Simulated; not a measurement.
# TiPd (Pm-3m): convergence with n extra bands

Aim: find how far n extra bands must go before the results for TiPd settle, at PBEsol. This setting moves, with any that are tied to it; all else stays.

Program: an electronic-structure code. These are calculated values, not measurements. Logs are shortened: lines on timing, memory, paths and dates and some standing lists are left out, and cuts for length are marked.

## 1. Starting point

It takes space group Pm-3m (No. 221, cubic). The conventional cell has a = 3.180 Å, b = 3.180 Å, c = 3.180 Å, α = 90.00°, β = 90.00°, γ = 90.00°. Pd (site symmetry m-3m) has 8 Ti at 2.75 Å as nearest neighbours. Ti (site symmetry m-3m) is surrounded by 8 Pd at 2.75 Å.

## 2. With n extra bands 1

File input.yaml:

```yaml
crystal:
  lattice:
    - [3.18, 0.0, 0.0]
    - [0.0, 3.18, 0.0]
    - [0.0, 0.0, 3.18]
  atoms:
    - { symbol: Pd, position: [0.0, 0.0, 0.0] }
    - { symbol: Ti, position: [0.5, 0.5, 0.5] }
kpoints:
  mp_grid: { grid: [8, 8, 8] }
scf:
  occupations: { method: fermi_dirac, width: 0.05 }
  n_extra_bands: 1
hamiltonian:
  xc: pbesol
  pseudopotentials: { kind: all_electron, lapw: { basis_error: 0.001 } }
output:
  forces: true
  stress: true
  eigenvalues: true
```

Potentials or basis: all-electron LAPW, scalar-relativistic.

On the command line:

```console
dft run input.yaml --threads 1 --pin off --max-ram 3072MiB --backend cpu --events-out ev --progress --plain --runs-dir out
```

Run time: 14 s. Hardware: 1 thread of Intel Xeon at 2.50GHz (Skylake/Cascade Lake), shared host; peak memory 0.34 GiB.

What came out:

```yaml
Free_energy: -160449.0013 eV
Pressure: -6.9 GPa
Band_gap_on_the_k_mesh: none (metal or under the smearing width)
```

## 3. With n extra bands 2

Changes to input.yaml since step 2:

```diff
@@ -12,3 +12,3 @@
   occupations: { method: fermi_dirac, width: 0.05 }
-  n_extra_bands: 1
+  n_extra_bands: 2
 hamiltonian:
```

Potentials or basis: all-electron LAPW, scalar-relativistic.

On the command line:

```console
dft run input.yaml --threads 1 --pin off --max-ram 3072MiB --backend cpu --events-out ev --progress --plain --runs-dir out
```

It took 13 s on 1 thread of Intel Xeon at 2.50GHz (Skylake/Cascade Lake), shared host; peak memory 0.33 GiB.

What came out:

| Item | Value |
| --- | --- |
| Free energy | -160449.0013 eV |
| Pressure | -6.9 GPa |
| Band gap on the k mesh | none (metal or under the smearing width) |

## 4. With n extra bands 4

Changes to input.yaml since step 3:

```diff
@@ -12,3 +12,3 @@
   occupations: { method: fermi_dirac, width: 0.05 }
-  n_extra_bands: 2
+  n_extra_bands: 4
 hamiltonian:
```

On the command line:

```console
dft run input.yaml --threads 1 --pin off --max-ram 3072MiB --backend cpu --events-out ev --progress --plain --runs-dir out
```

Run time: 23 s. Hardware: 1 thread of Intel Xeon at 2.50GHz (Skylake/Cascade Lake), shared host; peak memory 0.33 GiB.

Results:

* Free energy: -160449.0013 eV
* Pressure: -6.9 GPa
* Band gap on the k mesh: none (metal or under the smearing width)

## 5. With n extra bands 8

Changes to input.yaml since step 4:

```diff
@@ -12,3 +12,3 @@
   occupations: { method: fermi_dirac, width: 0.05 }
-  n_extra_bands: 4
+  n_extra_bands: 8
 hamiltonian:
```

On the command line:

```console
dft run input.yaml --threads 1 --pin off --max-ram 3072MiB --backend cpu --events-out ev --progress --plain --runs-dir out
```

Wall time 25 s (1 thread of Intel Xeon at 2.50GHz (Skylake/Cascade Lake), shared host); peak memory 0.34 GiB.

Results:

```yaml
Free_energy: -160449.0013 eV
Pressure: -6.9 GPa
Band_gap_on_the_k_mesh: none (metal or under the smearing width)
```

## 6. With n extra bands 16

Changes to input.yaml since step 5:

```diff
@@ -12,3 +12,3 @@
   occupations: { method: fermi_dirac, width: 0.05 }
-  n_extra_bands: 8
+  n_extra_bands: 16
 hamiltonian:
```

Potentials or basis: all-electron LAPW, scalar-relativistic.

On the command line:

```console
dft run input.yaml --threads 1 --pin off --max-ram 3072MiB --backend cpu --events-out ev --progress --plain --runs-dir out
```

Run time: 25 s. Hardware: 1 thread of Intel Xeon at 2.50GHz (Skylake/Cascade Lake), shared host; peak memory 0.35 GiB.

Results (log left out):

```yaml
Free_energy: -160449.0013 eV
Pressure: -6.9 GPa
Band_gap_on_the_k_mesh: none (metal or under the smearing width)
```

## 7. With n extra bands 32

Changes to input.yaml since step 6:

```diff
@@ -12,3 +12,3 @@
   occupations: { method: fermi_dirac, width: 0.05 }
-  n_extra_bands: 16
+  n_extra_bands: 32
 hamiltonian:
```

Potentials or basis: all-electron LAPW, scalar-relativistic.

On the command line:

```console
dft run input.yaml --threads 1 --pin off --max-ram 3072MiB --backend cpu --events-out ev --progress --plain --runs-dir out
```

Output:

```text
Warning: RAYON_NUM_THREADS=1 ignored (pool sized by the plan → 1); use --threads N
LAPW: plane waves up to 8.149 Å⁻¹, error target 1.0e-3 eV per atom; small_component_spin mean_spin; Ti in spheres of 1.346 Å, 12 of its electrons in bands, Dirac shells []; Pd in spheres of 1.408 Å, 28 of its electrons in bands, Dirac shells [] (how accurate: hamiltonian.pseudopotentials.lapw.basis_error, Limitations)
scf.n_extra_bands = 32 over 20 filled bands (N_el = 40.0): the run solves 52 bands
Engine: dft, x86_64-unknown-linux-gnu
Pseudopotentials: kind: all_electron
Pseudopotential: Pd, LAPW, valence charge 28, lapw/all_electron/scalar/gaussian/Pd, Koelling and Harmon's equation, gaussian nucleus
Pseudopotential: Ti, LAPW, valence charge 12, lapw/all_electron/scalar/gaussian/Ti, Koelling and Harmon's equation, gaussian nucleus
Functional definition: PBEsol
  exchange = pbesol_x
  correlation = pbesol_c
Crystal: 2 atoms, lattice volume = 32.157 Å³
Basis set: ecut = 253.0266100398489 eV, 305 PW (Γ), exchange–correlation at level 2
Bands: 52, of which v1, the nominal top of the filled ones, is band 20 counted from 1 (19 counted from 0)
Symmetry: 48 space group operations
Space group: Pm-3m (ITA 221), of the structure as read, at distance tolerance 3.2e-5 Å
k-points: 35 of 512
Non-local potential: Pd, projectors of the file, none
Non-local potential: Ti, projectors of the file, none
Initial density: superposition of atomic densities (chi_scale 0.1, normalization cell, long waves kept (reshape's long-wave potential 0.00 eV rms))
Initial wavefunctions: plane waves of lowest kinetic energy (no species holds an atomic orbital)
Functional: x = pbesol(κ = 0.804, μ = 0.12345679012345678), c = pbesol(β = 0.046)
iter 1 solved again at ethr=4.94e-2 eV; its pass at ethr=1.00e-1 eV (dr2=1.98e1 eV) is discarded
SCF iter   1: F=—  HF=-160454.135568 eV  |F-HF|=—  |Δ(HF+E_count)|=         —  Δρ=1.84e-1  dr2=1.98e1  ethr=4.94e-2  ⟨swp⟩=2.0  Hψ=11424  notcnv=0
preconditioner: auto → Kerker (q_TF=auto, 2.829 Å⁻¹)  [metal: Δε(μ)=0.031 eV  Ē_g=26.460 eV  σ=0.050 eV  W_gap=0.15  n_scr=18 (ndim 8)  ℏωp=24.5 eV  f_vac=0.000  D(μ)=5.65/eV (n_scr^D=92)]
SCF iter   2: F=—  HF=-160472.527789 eV  |F-HF|=—  |Δ(HF+E_count)|=    1.84e1  Δρ=1.55e-1  dr2=1.38e1  ethr=4.94e-2  ⟨swp⟩=3.0  Hψ=5298  notcnv=0
preconditioner: auto → Resta (q_TF=auto, 2.829 Å⁻¹)  ε∞=1.6  [insulator: Δε(μ)=0.260 eV  Ē_g=38.183 eV  σ=0.050 eV  W_gap=0.86  n_scr=18 (ndim 8)  ℏωp=29.3 eV  f_vac=0.000  D(μ)=0.37/eV (n_scr^D=0)  ε∞_Penn≈1.6]
SCF iter   3: F=—  HF=-160454.276265 eV  |F-HF|=—  |Δ(HF+E_count)|=    1.83e1  Δρ=1.01e-1  dr2=6.11e0  ethr=3.44e-2  ⟨swp⟩=2.0  Hψ=5123  notcnv=0
iter 4 solved again at ethr=2.29e-6 eV; its pass at ethr=1.53e-2 eV (dr2=9.18e-4 eV) is discarded
SCF iter   4: F=—  HF=-160449.055664 eV  |F-HF|=—  |Δ(HF+E_count)|=    5.22e0  Δρ=2.61e-3  dr2=9.18e-4  ethr=2.29e-6  ⟨swp⟩=3.1  Hψ=9023  notcnv=0
SCF iter   5: F=—  HF=-160449.004216 eV  |F-HF|=—  |Δ(HF+E_count)|=         —  Δρ=3.76e-3  dr2=5.32e-3  ethr=2.29e-6  ⟨swp⟩=2.9  Hψ=4512  notcnv=0
the basis was enlarged: its passes take 162.1 KiB over the memory plan, 1 of 1 planned eigensolver slots
SCF iter   6: F=—  HF=-160449.001535 eV  |F-HF|=—  |Δ(HF+E_count)|=   2.68e-3  Δρ=3.62e-4  dr2=3.06e-5  ethr=2.29e-6  ⟨swp⟩=2.0  Hψ=4267  notcnv=0
SCF iter   7: F=—  HF=-160449.001351 eV  |F-HF|=—  |Δ(HF+E_count)|=   1.84e-4  Δρ=2.43e-4  dr2=2.06e-5  ethr=7.64e-8  ⟨swp⟩=2.0  Hψ=4270  notcnv=0
SCF iter   8: F=—  HF=-160449.001344 eV  |F-HF|=—  |Δ(HF+E_count)|=   7.15e-6  Δρ=3.35e-5  dr2=5.44e-7  ethr=5.14e-8  ⟨swp⟩=2.0  Hψ=4268  notcnv=0
SCF iter   9: F=—  HF=-160449.001343 eV  |F-HF|=—  |Δ(HF+E_count)|=   1.39e-7  Δρ=1.19e-5  dr2=8.75e-8  ethr=1.36e-9  ⟨swp⟩=2.0  Hψ=4268  notcnv=0
SCF iter  10: F=-160449.001343 eV  HF=-160449.001343 eV  |F-HF|=8.32e-8  |Δ(HF+E_count)|=   1.75e-8  Δρ=7.26e-6  dr2=3.29e-8  ethr=2.19e-10  ⟨swp⟩=2.0  Hψ=4268  notcnv=0
SCF 1 converged in 10 iterations: F = -160449.001343 eV  dr2 = 3.29e-8
SCF converged after 10 iterations
Free energy (F): -160449.001343 eV
Harris-Foulkes:  -160449.001343 eV  (|F-HF|=8.32e-8)
Internal energy: -160448.972301 eV  (E = F + TS)
E sigma→0 (E₀):  -160448.986822 eV
Entropy (-TS):   -0.029042 eV (-14.521 meV/atom)
Fermi energy:    17.756173 eV
--- Per-component energies (eV) ---
  E_band       = -3379.236747
  E_kinetic    = 166641.764267
  E_xc         = -4976.181193
  E_electrostatic = -322114.555375  (all electrons and nuclei)
  E_smearing   = -0.029042  (= −TS)
  E_closure    = 0.000000  (closes the sum)
  E_atoms      = -160436.402818  (free atoms, spherical and without spin; not in F)
  Σ components = -160449.001343   (vs F -160449.001343, Δ=0.00e0)
  Basis errors (estimates in eV, not in F): energy 2.0e-4 per atom: plane waves 1.7e-4 (8.8e-5 summed), levels above the bands 0.0e0, relativity 1.4e-8, radial functions 2.8e-5, core shells 2.1e-7; eigenvalues (radial functions only) 3.1e-5; not estimated: angular momenta, meshes, grids; target (lapw.basis_error) 1.0e-3; muffin-tin radii Ti 1.346 Å, Pd 1.408 Å
--- Forces (eV/Å), atoms counted from 1 ---
  atom   1  Pd    -0.00000000     0.00000000     0.00000000
  atom   2  Ti    -0.00000000    -0.00000000    -0.00000000
  max |Σ_I F_I| component: 1.08e-29 eV/Å
--- Stress (GPa, compression-positive) ---
       -6.872698      -0.000000       0.000000
       -0.000000      -6.872698       0.000000
        0.000000       0.000000      -6.872698
  P = ⅓ Tr σ = -6.8727 GPa (-68.727 kbar)
--- Band table (eV; the first three rows and the last of 35) ---
  k-point 0: bands = ["-307.6456", "-307.6456", "-307.6456", "-307.6336", "-307.6336", "-67.2219", "-39.5096", "-32.9419", "-32.9419", "-32.9419", "-15.7684", "-15.7684", "-15.7684", "10.4612", "12.6962", "12.6962", "14.7924", "14.7924", "14.7924", "18.2343", "18.2343", "19.9052", "19.9052", "19.9052", "25.6941", "25.6941", "25.6941", "32.8276", "32.8276", "34.5757", "35.3189", "35.3189", "35.3189", "42.4059", "42.4059", "44.6733", "44.9853", "44.9853", "44.9853", "46.3618", "46.3618", "46.3618", "54.3680", "54.3680", "54.3680", "57.1836", "57.7305", "57.7305", "57.7305", "62.7080", "62.7080", "62.7080"]
  k-point 1: bands = ["-307.6456", "-307.6456", "-307.6456", "-307.6336", "-307.6336", "-67.2216", "-39.5080", "-32.9476", "-32.9413", "-32.9413", "-15.7925", "-15.7673", "-15.7673", "10.7409", "12.7996", "12.8560", "14.7452", "14.7452", "14.8440", "18.0698", "18.2893", "19.5537", "19.5537", "19.8222", "24.5115", "26.3921", "26.3921", "32.8181", "33.0748", "34.8540", "35.5857", "35.5857", "35.7070", "40.1249", "43.2168", "43.2168", "43.5512", "44.5830", "46.3864", "46.7660", "48.0641", "48.0641", "52.8962", "52.8962", "53.8442", "57.6692", "58.0697", "58.0697", "58.2674", "61.7312", "63.3058", "63.3058"]
  k-point 2: bands = ["-307.6456", "-307.6456", "-307.6456", "-307.6336", "-307.6336", "-67.2208", "-39.5040", "-32.9613", "-32.9398", "-32.9398", "-15.8503", "-15.7645", "-15.7645", "11.5134", "13.0780", "13.2772", "14.6352", "14.6352", "14.9755", "17.6440", "18.3213", "18.8799", "18.8799", "19.6153", "22.4145", "28.0933", "28.0933", "32.8047", "32.8437", "34.0348", "35.9278", "35.9278", "37.0915", "38.9004", "41.4921", "41.4921", "44.4110", "46.3463", "46.3980", "48.5535", "49.3404", "49.3404", "50.8339", "50.8339", "52.8089", "56.0052", "58.1470", "58.1470", "59.7939", "62.2286", "63.0041", "63.9431"]
  k-point 34: bands = ["-307.6456", "-307.6456", "-307.6456", "-307.6336", "-307.6336", "-67.2150", "-39.4686", "-32.9770", "-32.9770", "-32.9770", "-15.8967", "-15.8967", "-15.8967", "13.4435", "13.4435", "13.4435", "15.9195", "15.9195", "16.1028", "16.1028", "16.1028", "20.0982", "20.0982", "24.4947", "25.9370", "25.9370", "25.9370", "26.3306", "26.3306", "26.3306", "27.6458", "45.5229", "45.5229", "45.5229", "46.0752", "46.0752", "46.0752", "46.7662", "46.7662", "46.7662", "47.9382", "47.9382", "47.9382", "55.5931", "55.5931", "57.6520", "58.0977", "58.0977", "58.6773", "58.6773", "58.6773", "59.8778"]
```

Run time: 25 s. Hardware: 1 thread of Intel Xeon at 2.50GHz (Skylake/Cascade Lake), shared host; peak memory 0.38 GiB.

What came out:

* Free energy: -160449.0013 eV
* Pressure: -6.9 GPa
* Band gap on the k mesh: none (metal or under the smearing width)

## 8. Result

```csv
n extra bands,"energy less the tightest run, at zero smearing (meV/atom)",SCF cycles,CPU time (s),peak memory (GiB)
1,0.00,11,14,0.34
2,0.01,11,13,0.33
4,0.01,11,23,0.33
8,0.00,11,25,0.34
16,0.00,11,25,0.35
32,0.00,10,25,0.38
```

Against the tightest run, the energy stays within 1 meV/atom from 1 on. The tightest run that finished is the yardstick and may itself not be fully converged.
